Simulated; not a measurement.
Substitutions in Cu

Method: DFT PBEsol, scalar-relativistic, plane waves, PAW. (420 eV cutoff, 18×18×6 k-mesh, Gaussian smearing of 0.10 eV, no spin polarisation)

Reference structure (relaxed):

```xyz
4
Lattice="2.5198 0.0000 0.0000 -1.2599 2.1822 0.0000 0.0000 0.0000 8.2353" Properties=species:S:1:pos:R:3 pbc="T T T"
Cu    0.0000    0.0000    0.0000
Cu    0.0000    1.4548    2.0588
Cu    0.0000    0.0000    4.1176
Cu    1.2599    0.7274    6.1764
```

Each substitution replaces an element on all its sites; cell and atoms are then relaxed within the symmetry of the start. The crystals needn't be the stable forms of their compositions. Lengths are those of the primitive cell. Mesh and smearing follow each crystal's size and gap, and all runs are without spin polarisation.

Spin-orbit coupling is left out, which matters for the bands and energies of heavy elements.

**Question.** Give the relaxed structure after Cu→Cd.

**Answer.**
```xyz
4
Lattice="2.9423 0.0000 0.0000 -1.4711 2.5481 0.0000 0.0000 0.0000 11.2819" Properties=species:S:1:pos:R:3 pbc="T T T"
Cd    0.0000    0.0000    0.0000
Cd    0.0000    1.6987    2.8205
Cd    0.0000    0.0000    5.6410
Cd    1.4711    0.8494    8.4614
```
The structure is hexagonal, space group P6_3/mmc (No. 194). Conventional cell: a = 2.942 Å, b = 2.942 Å, c = 11.282 Å, α = 90.00°, β = 90.00°, γ = 120.00°. Cd (site symmetry -3m) has 12 Cd at 2.94 to 3.29 Å as nearest neighbours. Cd (site symmetry -6m2) has 12 Cd at 2.94 to 3.29 Å as nearest neighbours.

**Question.** Give the relaxed structure after Cu→Sr.

**Answer.**
```xyz
4
Lattice="4.1899 0.0000 0.0000 -2.0950 3.6286 0.0000 0.0000 0.0000 13.7124" Properties=species:S:1:pos:R:3 pbc="T T T"
Sr    0.0000    0.0000    0.0000
Sr    0.0000    2.4190    3.4281
Sr    0.0000    0.0000    6.8562
Sr    2.0950    1.2095   10.2843
```
It takes space group P6_3/mmc (No. 194, hexagonal). The conventional cell has a = 4.190 Å, b = 4.190 Å, c = 13.712 Å, α = 90.00°, β = 90.00°, γ = 120.00°. Around Sr (site symmetry -3m) lie 12 Sr at 4.19 to 4.20 Å. Sr (site symmetry -6m2) has 12 Sr at 4.19 to 4.20 Å as nearest neighbours.

Time and hardware: 5 of the runs behind this (PBEsol cell relaxation; inputs of 4 atoms) needed 28 s to 3.2 min of wall time each (median 97 s), on one thread of AMD EPYC 9R45 (Zen 5) or Arm Neoverse V1. Launch command: `dft run input.yaml --threads 1 --pin off --max-ram 2560MiB --backend cpu --events-out ev --progress --plain --runs-dir out`. The hosts were shared, so the times are rough. The program was a development build.
